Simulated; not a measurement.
# ScCuO2: relaxing cell and atoms

Wanted: the geometry at rest of ScCuO2 (a database entry, slightly rescaled), relaxing cell and atoms, and its electronic structure there.

The COD cell was measured well above room temperature, so it is larger than a cold one.

Program: an electronic-structure code. Level of theory: DFT, PBE, no spin polarisation, plane waves, PAW. These are calculated values, not measurements.

### 1 The cell

The structure is hexagonal, space group P6_3/mmc (No. 194). Conventional cell: a = 3.222 Å, b = 3.222 Å, c = 11.384 Å, α = 90.00°, β = 90.00°, γ = 120.00°. Around Cu (site symmetry -6m2) lie 2 O at 1.82 Å. Sc (site symmetry -3m) is surrounded by 6 O at 2.12 Å. O (site symmetry 3m) is surrounded by 1 Cu at 1.82 Å and 3 Sc at 2.12 Å.

The coordinates stand in the input below.

It starts from an earlier solution of the starting cell (checkpoint.read).

### 2 The relaxation

File input.yaml:

```yaml
crystal:
  lattice:
    - [3.22184125, 0.0, 0.0]
    - [-1.61092062, 2.79019528, 0.0]
    - [0.0, 0.0, 11.38387231]
  atoms:
    - { symbol: Cu, position: [0.3333, 0.6667, 0.25] }
    - { symbol: Cu, position: [0.6666, 0.3333, 0.75] }
    - { symbol: Sc, position: [0.0, 0.0, 0.0] }
    - { symbol: Sc, position: [0.0, 0.0, 0.5] }
    - { symbol: O, position: [0.3333, 0.6667, 0.08976] }
    - { symbol: O, position: [0.6666, 0.3333, 0.58976] }
    - { symbol: O, position: [0.3333, 0.6667, 0.41024] }
    - { symbol: O, position: [0.6667, 0.3334, 0.91024] }
  symmetry: { tolerance: 0.0003 }
kpoints:
  mp_grid: { grid: [9, 9, 3], shift: [0, 0, 0] }
magnetization:
  spin_polarized: false
scf:
  occupations: { method: gaussian, width: 0.2492 }
  lower_state_search: "off"
hamiltonian:
  pseudopotentials: { kind: paw }
  xc: pbe
basis:
  ecutwfc: 420
  fft_grid_basis: typed
relax:
  max_steps: 40
  cell: { p_target: 0.0 }
output:
  forces: true
  stress: true
  eigenvalues: true
  bader: true
  populations: true
  elf: true
  write_potential: true
  volumetric_format: npy
  dos:
    e_range: [-12, 8]
    de: 0.05
    projected: { site_lists: { Cu: [Cu], O: [O], Sc: [Sc] } }
checkpoint:
  read: saved_state
```

Run with:

```
$ dft run input.yaml --threads 2 --pin off --max-ram 2560MiB --backend cpu --events-out ev --progress --plain --runs-dir out
```

What it wrote:

```text
Warning: the atoms were moved onto the symmetric positions of the space group found under crystal.symmetry.tolerance 3.0e-4 (fractional; no operation is sought that the atoms, as they stand in a round, miss by more than twice it, and no atom is moved by as much as it), and the run uses the moved positions. Before a round's move an operation carried an atom to 3.62e-4 Å from where it should land, the largest such distance. Atom 0 (counting from 0) moved farthest, by 1.86e-4 Å; the longest move in fractions of the cell, of whichever atom, is 0.24 of the tolerance, in 1 round. To run the atoms as typed, lower crystal.symmetry.tolerance until the operations that they miss are no longer found, or set crystal.symmetry.detect: false (a key that needs symmetry detection or time reversal refuses this as the deck is read). The positions used, in the order of the run's atom list: position: [0.33333333333333337, 0.6666666666666666, 0.25]; position: [0.6666666666666667, 0.33333333333333337, 0.75]; position: [2.6020852139652106e-17, 5.204170427930421e-18, 0.0]; position: [2.6020852139652106e-17, 5.204170427930421e-18, 0.5]; position: [0.33333333333333337, 0.6666666666666666, 0.08976]; position: [0.6666666666666667, 0.33333333333333337, 0.58976]; position: [0.33333333333333337, 0.6666666666666666, 0.41024]; position: [0.6666666666666667, 0.33333333333333337, 0.91024]; The lattice was moved too: crystal.lattice misses the space group found at crystal.symmetry.tolerance 3.0e-4 in a digit that the deck types, which is why this is a warning: making the lattice exact moves one of its numbers by a whole unit of that number's last typed decimal, or more. The operation that it misses by the most changes a squared length by the fraction 6.78e-7. The run uses the lattice that is a stretch of the typed one, with no rotation, onto the one that keeps every operation to a double's rounding (on a very oblique basis the stretch itself rounds by more); the deck's lattice vector that moved farthest moved by 6.29e-7 Å. To run the lattice as typed, set crystal.symmetry.tolerance under 3.58e-9, the least fraction by which an operation that the lattice misses changes a squared length (the same key also sets how far an atom may lie from its image, so lowering it can lose operations that the atoms keep only within it), or set crystal.symmetry.detect: false, as for the atoms. crystal.lattice made exact, in Å and degrees: [[3.221840620999685, -2.886751375204579e-9, 0.0], [-1.6109203079998422, 2.790195826173734, 0.0], [0.0, 0.0, 11.38387231]]. Pasted over the deck's crystal.lattice, beside positions in fractional coordinates, it runs the same cell (given as lengths and angles, that cell in the form's own orientation, a rigid turn of the misfit's size from the one run here, for which a checkpoint.post_process_only pass over this run's state can be refused: where this run relaxes nothing, give such a pass this deck's own crystal.lattice, as typed; behind a relaxation, as crystal.lattice, the state's own cell, identity.cell in its checkpoint.json), and a matrix so pasted ends this notice, except on a very skew basis of the lattice, where the rounding of the pasted numbers themselves can read as a misfit: the cell is then moved again, and that move is told again. The lattice as run is in this notice's lattice.as_run_ang field (Run.prep()["deck_notices"] in Python, the deck_notice line of an events file, deck_notices of dft run --dry-run=json, or deck_notices in record.json in the deck's checkpoint.write directory).
Warning: checkpoint.read: basis.xc_grid differs: saved 1, current 2 (points along each axis for each point of the dense box; where the key is left out runs that use forces, runs that use the stress, dielectric runs by a finite field, finite-displacement phonons, runs of phonons.displacement_patterns under a GGA or a meta-GGA, phonons by method: dfpt, dielectric runs by the response, runs on support functions, runs on PAW files under a meta-GGA or a hybrid on one, runs at kind: all_electron or under a hybrid on a GGA, runs under a text's formulas of a gradient, and runs on PAW files that evaluate rPW86 or Becke's exchange or LYP's correlation can take a finer level, which can go by the root key accuracy; a number is taken as typed: the saved number, typed, holds this deck to the state's level, where the deck is accepted there); the SCF iterates at this deck's level from the saved density; a trajectory continued from that state goes on on another energy surface; basis.xc_grid: 1, typed and accepted, keeps it on the saved one
Warning: RAYON_NUM_THREADS=2 ignored (pool sized by the plan → 2); use --threads N
Engine: dft, x86_64-unknown-linux-gnu
Pseudopotentials: kind: paw
Pseudopotential: Cu, paw, valence charge 19, recommended cutoff 420 eV (normal), Cu.paw
Pseudopotential: Sc, paw, valence charge 11, recommended cutoff 420 eV (normal), Sc.paw
Pseudopotential: O, paw, valence charge 6, recommended cutoff 420 eV (normal), O.paw
Functional definition: PBE
  parameter kappa = 0.804
  parameter beta = 0.06672455060314922
  exchange = pbe_x(kappa = kappa, mu = beta*pi^2/3)
  correlation = pbe_c(beta = beta)
Crystal: 8 atoms, lattice volume = 102.336 Å³
Basis set: ecut = 420 eV, 2031 PW (Γ), exchange–correlation on 48×48×160 points (8 copies of the dense FFT grid, shifted against one another)
Bands: 51, of which v1, the nominal top of the filled ones, is band 42 counted from 1 (41 counted from 0)
Symmetry: 24 space group operations
Space group: P63/mmc (ITA 194), of the structure as read, at distance tolerance 1.4e-3 Å
k-points: 24 of 243
Non-local potential: Cu, projectors of the file, l = 0: 3, l = 1: 2, l = 2: 3, l = 3: 1
Non-local potential: Sc, projectors of the file, l = 0: 3, l = 1: 2, l = 2: 3, l = 3: 1
Non-local potential: O, projectors of the file, l = 0: 2, l = 1: 2, l = 2: 1
PAW form: soft (Blöchl's): semilocal exchange-correlation on the pseudo side does not see the compensation charge
PAW one-centre angular grid: Cu, 590 points (default); XC on 64 Gauss nodes
PAW one-centre angular grid: Sc, 590 points (default); XC on 64 Gauss nodes
PAW one-centre angular grid: O, 110 points (default); XC on 64 Gauss nodes
Initial density: read from a saved state, or passed on in memory by an earlier SCF of this step, an earlier step, the calling program or the single point that the run made first
Initial wavefunctions: pseudopotential atomic-orbital guess
Functional: x = pbe(κ = 0.804, μ = 0.2195149727645171), c = pbe(β = 0.06672455060314922)
iter 1 solved again at ethr=5.92e-7 eV; its pass at ethr=3.10e-3 eV (dr2=4.97e-4 eV) is discarded
SCF iter   1: F=—  HF=-19800.757124 eV  |F-HF|=—  |Δ(HF+E_count)|=         —  Δρ=9.27e-4  dr2=6.54e-4  ethr=5.92e-7  ⟨swp⟩=3.0  Hψ=6756  notcnv=0
preconditioner: auto → Resta (q_TF=auto, 2.640 Å⁻¹)  ε∞=6.0  [insulator: Δε(μ)=2.387 eV  Ē_g=13.189 eV  σ=0.249 eV  W_gap=1.00  n_scr=38 (ndim 8)  ℏωp=29.4 eV  f_vac=0.014  D(μ)=0.00/eV (n_scr^D=0)  ε∞_Penn≈6.0]
SCF iter   2: F=—  HF=-19800.757662 eV  |F-HF|=—  |Δ(HF+E_count)|=   5.38e-4  Δρ=4.08e-4  dr2=6.23e-5  ethr=5.92e-7  ⟨swp⟩=2.0  Hψ=1845  notcnv=0
SCF iter   3: F=—  HF=-19800.757534 eV  |F-HF|=—  |Δ(HF+E_count)|=   1.28e-4  Δρ=2.46e-4  dr2=2.97e-5  ethr=7.41e-8  ⟨swp⟩=2.0  Hψ=2184  notcnv=0
SCF iter   4: F=—  HF=-19800.757606 eV  |F-HF|=—  |Δ(HF+E_count)|=   7.25e-5  Δρ=1.48e-4  dr2=1.11e-5  ethr=3.53e-8  ⟨swp⟩=2.0  Hψ=1691  notcnv=0
SCF iter   5: F=—  HF=-19800.757635 eV  |F-HF|=—  |Δ(HF+E_count)|=   2.84e-5  Δρ=7.88e-5  dr2=3.74e-6  ethr=1.32e-8  ⟨swp⟩=2.1  Hψ=1545  notcnv=0
SCF iter   6: F=—  HF=-19800.757642 eV  |F-HF|=—  |Δ(HF+E_count)|=   7.16e-6  Δρ=1.52e-5  dr2=2.39e-7  ethr=4.45e-9  ⟨swp⟩=2.0  Hψ=1743  notcnv=0
SCF iter   7: F=-19800.757642 eV  HF=-19800.757642 eV  |F-HF|=3.07e-9  |Δ(HF+E_count)|=   3.15e-7  Δρ=4.65e-6  dr2=2.00e-8  ethr=1.19e-10  ⟨swp⟩=7.8  Hψ=6951  notcnv=0
SCF 1 converged in 7 iterations: F = -19800.757642 eV  dr2 = 2.00e-8
relax step   1: F+E_penalty+E_count = -19800.75764212 eV  Δ(F+E_penalty+E_count) = +0.000e0 eV  max|allowed force component| = 1.525e-1 eV/Å  Δτ_max = 0.0000 Å  P = +2.451 GPa  Ω = 102.336 Å³  (7 SCF iters, dr2 threshold 1.00e-7 eV, accepted)
Crystal: 8 atoms, lattice volume = 103.793 Å³
Basis set: ecut = 420 eV, 2079 PW (Γ), exchange–correlation on 48×48×160 points (8 copies of the dense FFT grid, shifted against one another)
Initial density: handed on by an earlier stage of this run
Initial wavefunctions: those handed on with the density
iter 1 solved again at ethr=8.93e-6 eV; its pass at ethr=3.10e-3 eV (dr2=7.50e-3 eV) is discarded
SCF iter   1: F=—  HF=-19800.766986 eV  |F-HF|=—  |Δ(HF+E_count)|=         —  Δρ=2.84e-3  dr2=7.74e-3  ethr=8.93e-6  ⟨swp⟩=1.0  Hψ=5170  notcnv=0
preconditioner: auto → Resta (q_TF=auto, 2.634 Å⁻¹)  ε∞=5.9  [insulator: Δε(μ)=2.472 eV  Ē_g=13.151 eV  σ=0.249 eV  W_gap=1.00  n_scr=38 (ndim 8)  ℏωp=29.2 eV  f_vac=0.019  D(μ)=0.00/eV (n_scr^D=0)  ε∞_Penn≈5.9]
SCF iter   2: F=—  HF=-19800.766335 eV  |F-HF|=—  |Δ(HF+E_count)|=   6.51e-4  Δρ=2.27e-3  dr2=2.82e-3  ethr=8.93e-6  ⟨swp⟩=2.0  Hψ=1752  notcnv=0
SCF iter   3: F=—  HF=-19800.765618 eV  |F-HF|=—  |Δ(HF+E_count)|=   7.18e-4  Δρ=7.39e-4  dr2=6.68e-4  ethr=3.36e-6  ⟨swp⟩=2.0  Hψ=2184  notcnv=0
SCF iter   4: F=—  HF=-19800.765289 eV  |F-HF|=—  |Δ(HF+E_count)|=   3.28e-4  Δρ=2.39e-4  dr2=5.57e-5  ethr=7.95e-7  ⟨swp⟩=2.0  Hψ=1616  notcnv=0
SCF iter   5: F=—  HF=-19800.765299 eV  |F-HF|=—  |Δ(HF+E_count)|=   9.43e-6  Δρ=1.52e-4  dr2=1.54e-5  ethr=6.63e-8  ⟨swp⟩=2.0  Hψ=1756  notcnv=0
SCF iter   6: F=-19800.765302 eV  HF=-19800.765302 eV  |F-HF|=2.60e-7  |Δ(HF+E_count)|=   3.06e-6  Δρ=1.92e-5  dr2=4.92e-7  ethr=9.52e-10  ⟨swp⟩=6.8  Hψ=8186  notcnv=0
SCF 2 converged in 6 iterations: F = -19800.765302 eV  dr2 = 4.92e-7
relax step   2: F+E_penalty+E_count = -19800.76530187 eV  Δ(F+E_penalty+E_count) = -7.660e-3 eV  max|allowed force component| = 7.097e-2 eV/Å  Δτ_max = 0.0076 Å  P = +0.639 GPa  Ω = 103.793 Å³  energy of the carried Pulay correction = -4.460e-3 eV  (6 SCF iters, dr2 threshold 8.00e-7 eV, accepted)
Crystal: 8 atoms, lattice volume = 104.071 Å³
iter 1 solved again at ethr=9.43e-7 eV; its pass at ethr=3.10e-3 eV (dr2=7.92e-4 eV) is discarded
SCF iter   1: F=—  HF=-19800.767099 eV  |F-HF|=—  |Δ(HF+E_count)|=         —  Δρ=9.38e-4  dr2=6.63e-4  ethr=9.43e-7  ⟨swp⟩=2.2  Hψ=5154  notcnv=0
preconditioner: auto → Resta (q_TF=auto, 2.633 Å⁻¹)  ε∞=5.9  [insulator: Δε(μ)=2.425 eV  Ē_g=13.116 eV  σ=0.249 eV  W_gap=1.00  n_scr=38 (ndim 8)  ℏωp=29.1 eV  f_vac=0.018  D(μ)=0.00/eV (n_scr^D=0)  ε∞_Penn≈5.9]
SCF iter   2: F=—  HF=-19800.766812 eV  |F-HF|=—  |Δ(HF+E_count)|=   2.87e-4  Δρ=5.68e-4  dr2=1.91e-4  ethr=7.89e-7  ⟨swp⟩=2.0  Hψ=1758  notcnv=0
SCF iter   3: F=—  HF=-19800.766756 eV  |F-HF|=—  |Δ(HF+E_count)|=   5.57e-5  Δρ=2.87e-4  dr2=6.29e-5  ethr=2.28e-7  ⟨swp⟩=2.0  Hψ=2184  notcnv=0
SCF iter   4: F=—  HF=-19800.766750 eV  |F-HF|=—  |Δ(HF+E_count)|=   6.49e-6  Δρ=9.17e-5  dr2=8.35e-6  ethr=7.49e-8  ⟨swp⟩=2.0  Hψ=1355  notcnv=0
SCF iter   5: F=—  HF=-19800.766750 eV  |F-HF|=—  |Δ(HF+E_count)|=   2.50e-7  Δρ=3.60e-5  dr2=1.33e-6  ethr=9.94e-9  ⟨swp⟩=2.0  Hψ=1714  notcnv=0
SCF iter   6: F=-19800.766751 eV  HF=-19800.766751 eV  |F-HF|=1.26e-8  |Δ(HF+E_count)|=   6.39e-7  Δρ=8.23e-6  dr2=9.72e-8  ethr=9.52e-10  ⟨swp⟩=8.5  Hψ=7895  notcnv=0
SCF 3 converged in 6 iterations: F = -19800.766751 eV  dr2 = 9.72e-8
relax step   3: F+E_penalty+E_count = -19800.76675089 eV  Δ(F+E_penalty+E_count) = -1.449e-3 eV  max|allowed force component| = 4.903e-2 eV/Å  Δτ_max = 0.0011 Å  P = +0.077 GPa  Ω = 104.071 Å³  energy of the carried Pulay correction = -5.305e-3 eV  (6 SCF iters, dr2 threshold 8.00e-7 eV, accepted)
Crystal: 8 atoms, lattice volume = 104.036 Å³
iter 1 solved again at ethr=1.79e-7 eV; its pass at ethr=3.10e-3 eV (dr2=1.50e-4 eV) is discarded
SCF iter   1: F=—  HF=-19800.767122 eV  |F-HF|=—  |Δ(HF+E_count)|=         —  Δρ=5.54e-4  dr2=1.56e-4  ethr=1.79e-7  ⟨swp⟩=2.2  Hψ=5127  notcnv=0
preconditioner: auto → Resta (q_TF=auto, 2.633 Å⁻¹)  ε∞=5.9  [insulator: Δε(μ)=2.424 eV  Ē_g=13.116 eV  σ=0.249 eV  W_gap=1.00  n_scr=38 (ndim 8)  ℏωp=29.1 eV  f_vac=0.017  D(μ)=0.00/eV (n_scr^D=0)  ε∞_Penn≈5.9]
SCF iter   2: F=—  HF=-19800.766888 eV  |F-HF|=—  |Δ(HF+E_count)|=   2.34e-4  Δρ=2.71e-4  dr2=4.60e-5  ethr=1.79e-7  ⟨swp⟩=2.0  Hψ=2184  notcnv=0
SCF iter   3: F=—  HF=-19800.766877 eV  |F-HF|=—  |Δ(HF+E_count)|=   1.07e-5  Δρ=2.17e-4  dr2=2.30e-5  ethr=5.47e-8  ⟨swp⟩=2.0  Hψ=2190  notcnv=0
SCF iter   4: F=—  HF=-19800.766875 eV  |F-HF|=—  |Δ(HF+E_count)|=   2.15e-6  Δρ=8.42e-5  dr2=3.89e-6  ethr=2.73e-8  ⟨swp⟩=2.0  Hψ=1426  notcnv=0
SCF iter   5: F=-19800.766875 eV  HF=-19800.766875 eV  |F-HF|=8.30e-8  |Δ(HF+E_count)|=   4.20e-7  Δρ=2.22e-5  dr2=3.36e-7  ethr=6.55e-10  ⟨swp⟩=6.5  Hψ=7683  notcnv=0
the search or the solves at the SCF's close seem to have found levels that the self-consistency loop had missed (the run counts 1). By its estimate they hold under 1e-12 electrons; where the run keeps them, the occupations were computed again with them
SCF 4 converged in 5 iterations: F = -19800.766875 eV  dr2 = 3.36e-7
relax step   4: F+E_penalty+E_count = -19800.76687464 eV  Δ(F+E_penalty+E_count) = -1.238e-4 eV  max|allowed force component| = 6.128e-2 eV/Å  Δτ_max = 0.0034 Å  P = +0.088 GPa  Ω = 104.036 Å³  energy of the carried Pulay correction = -5.199e-3 eV  (5 SCF iters, dr2 threshold 5.50e-7 eV, accepted)
Crystal: 8 atoms, lattice volume = 104.083 Å³
iter 1 solved again at ethr=2.93e-8 eV; its pass at ethr=3.10e-3 eV (dr2=2.46e-5 eV) is discarded
```

[end of part 1 of 2]

The run behind this (8 atoms in its input) took 1.9 min (wall time) on 2 threads (processor not recorded). The program was a development build.
